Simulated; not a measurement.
Relaxed sheet of ZrCl2:

```yaml
crystal:
  lattice:
    - [3.37642, 0.00000, 0.00000]
    - [-1.68821, 2.92406, 0.00000]
    - [0.00000, 0.00000, 32.84692]
  periodic: [true, true, false]
  atoms:
    - { symbol: Cl, position: [0.33333, 0.66667, 0.44766] }
    - { symbol: Zr, position: [0.66667, 0.33333, 0.50000] }
    - { symbol: Cl, position: [0.33333, 0.66667, 0.55234] }
```

Method: DFT PBE+D3(BJ), scalar-relativistic, plane waves, PAW. Plane waves to 420 eV, a k mesh through Γ of 9×9×1 on the computed 3-atom cell and Gaussian smearing (0.02 eV); no spin polarisation. No periodic images along c.

Atoms relax at each strain; stress is positive in compression. Unstrained: gap 0.96 eV, thickness 3.438 Å.

Task: Which strain in the plane gives ΔE (meV/cell) = 11.3, σxx (N/m) = 1.88, σyy (N/m) = 0.27?

Result: Strain along x (y held) of -2 %. Stress that grows in proportion gives ΔE = ½σεA, with A = 9.87 Å² unstrained, so ε is about -1.9 %; positive stress means squeezing. The gap is then 0.87 eV.

An odd mesh misses points on the zone edge, so a gap read on it can be too wide.

Wall-clock times with 3 atoms in the input, where recorded: PBE+D3(BJ) cell relaxation (2 runs), 31 to 53 s each; PBE+D3(BJ) relaxation (3 runs), 54 to 63 s each. They ran on one thread of Arm Neoverse V1 (where recorded). This isn't a like-for-like benchmark. Some hosts were shared, and the program was a development build.
